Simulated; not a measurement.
# SbAs: a single-point run

The task is a single-point run on SbAs. The structure is shown as the input types it.

Program: an electronic-structure code. Level of theory: density functional or hybrid calculation with the settings of its input, plane waves (as first typed). These are calculated values, not measurements.

4 further runs of the same task are left out: 1 for a known fault of the program, 3 that didn't finish.

## (1) The structure to begin with

It takes space group R-3m (No. 166, trigonal). The conventional cell has a = 4.086 Å, b = 4.086 Å, c = 10.150 Å, α = 90.00°, β = 90.00°, γ = 120.00°. Sb (site symmetry -3m) is surrounded by 6 As at 2.90 Å. Around As (site symmetry -3m) lie 6 Sb at 2.90 Å.

As a file:

```
Sb As
1.0
     2.04309    1.17958    3.38331
    -2.04309    1.17958    3.38331
     0.00000   -2.35916    3.38331
Sb As
1 1
Cartesian
  0.0000 0.0000 5.0750
  0.0000 0.0000 0.0000
```

## (2) The calculation

input.yaml

```yaml
crystal:
  lattice:
    - [2.0430915074, 1.1795794318, 3.3833100908]
    - [-2.0430915074, 1.1795794318, 3.3833100908]
    - [0.0, -2.3591588635, 3.3833100909]
  atoms:
    - { symbol: Sb, position: [0.5, 0.5, 0.5] }
    - { symbol: As, position: [0.0, 0.0, 0.0] }
kpoints:
  mp_grid: { grid: [6, 6, 6] }
hamiltonian:
  xc: pbe
scf:
  occupations: { method: gaussian, width: 1.5 }
  n_extra_bands: 4
output:
  forces: true
  stress: true
  eigenvalues: true
```

Command:

```sh
$ dft run input.yaml --threads 4 --pin off --max-ram 3686MiB --backend cpu --events-out ev --progress --plain --runs-dir out
```

**Question.** How will this run end, and is anything wrong with its input?

The program finished normally. Convergence says nothing about whether the input makes sense.

The suspect setting: scf.occupations.method is gaussian; scf.occupations.width is 1.5. Occupations are smeared over electronvolts, wider than many features of the bands.

To check: set scf.occupations.method to fermi_dirac and scf.occupations.width to 0.02.

Of two timed runs behind this (inputs of 2 atoms), the shorter needed 0.51 s of wall time and the longer 0.72 s, on 4 threads (processor not recorded). Among them: PBE single point, 0.72 s. The program was a development build.
